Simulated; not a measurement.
## Where the states of LaAg lie

```
La Ag
1.0
     3.80799    0.00000    0.00000
     0.00000    3.80799    0.00000
     0.00000    0.00000    3.81828
La Ag
1 1
Direct
  0.50000 0.50000 0.50000
  0.00000 0.00000 0.00000
```

Structure from Materials Project entry mp-1948 (possibly hypothetical), not relaxed further.

No spin–orbit coupling, which matters for the heavy atoms here.

These are results of DFT, PBEsol, all-electron LAPW, scalar-relativistic, not measurements.

Settings: a Γ-centred 10×10×10 k mesh, Fermi–Dirac smearing of 0.05 eV, basis error target 1 meV/atom, no spin polarisation.

States per eV and cell, averaged over 0.6 eV, from -5.2 to 0.6 eV, with energies (bin centres) from the Fermi level; empty bins are left out. The partial columns, the largest 5 alone, are projections on Löwdin-orthogonalised atomic shells (those that the program's projection atoms carry: the occupied ones and, for some elements, an empty d or f shell; other empty shells have no column), summed over atoms of an element. Weights on diffuse s and p shells depend on that basis and aren't pure angular character.

```csv
E (eV),total,Ag 4d,La 5d,Ag 5s,La 6s,La 4f
-5.0,7.78,7.09,0.42,0.08,0.12,0.03
-4.4,9.09,8.64,0.19,0.09,0.09,0.03
-3.8,0.32,0.05,0.02,0.11,0.11,0.00
-3.2,0.54,0.04,0.08,0.22,0.16,0.00
-2.6,1.91,0.20,0.74,0.71,0.16,0.03
-2.0,0.38,0.02,0.20,0.12,0.02,0.01
-1.4,0.33,0.01,0.20,0.03,0.06,0.01
-0.8,1.23,0.05,0.79,0.05,0.21,0.05
-0.2,2.09,0.09,1.36,0.05,0.29,0.14
0.4,2.66,0.11,2.01,0.04,0.04,0.28
```

Task: Which of the resolved shells contributes most within 0.3 eV of the Fermi level?

Result: La 5d, with 73 % of all states there; La 6s follows with 7 %.

Task: Where is the centre of the filled Ag 4d states between -14 eV and the top of the filled states?

Result: -4.60 eV from the Fermi level.

Cost: the run behind this (2 atoms in its input) took 39 s (wall time) on one thread (processor not recorded). The program was a development build.
